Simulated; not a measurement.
# NbRh (P4/mmm): equation of state

How stiff is NbRh in PBEsol, and what volume does it want? The cell is scaled to several volumes.

Program: an electronic-structure code. These are calculated values, not measurements. Logs are shortened: lines on timing, memory, paths and dates and some standing lists are left out, and cuts for length are marked.

### 1 The crystal as given

Symmetry: P4/mmm, No. 123, tetragonal system. Conventional cell: a = 2.842 Å, b = 2.842 Å, c = 3.809 Å, α = 90.00°, β = 90.00°, γ = 90.00°. Around Rh (site symmetry 4/mmm) lie 8 Nb at 2.77 Å and 4 Rh at 2.84 Å. Nb (site symmetry 4/mmm) is surrounded by 8 Rh at 2.77 Å and 4 Nb at 2.84 Å.

### 2 Equation of state, PBEsol

Potentials or basis: all-electron LAPW, scalar-relativistic.

No new run: the results of the series are fitted here.

Results:

```
Equilibrium volume                        : 15.32 Å³/atom
Bulk modulus at fixed shape and positions : 243 GPa
Pressure derivative of the bulk modulus   : 4.4
```

Energy against volume, from the lowest point:
```tsv
volume (Å³/atom)	energy (meV/atom)
14.460	40.20
14.767	15.78
15.075	2.77
15.383	0.00
15.690	6.41
15.998	21.04
16.306	43.05
```

Caveat: the cell was scaled at fixed shape and fractional positions, which overstates the stiffness of a crystal with free parameters, most of all of layers and chains.

Time and hardware: the PBEsol equation of state behind this (2 atoms in its input) took 2.7 min of wall time on one thread of Arm Neoverse V2. The host was shared, and the program was a development build.
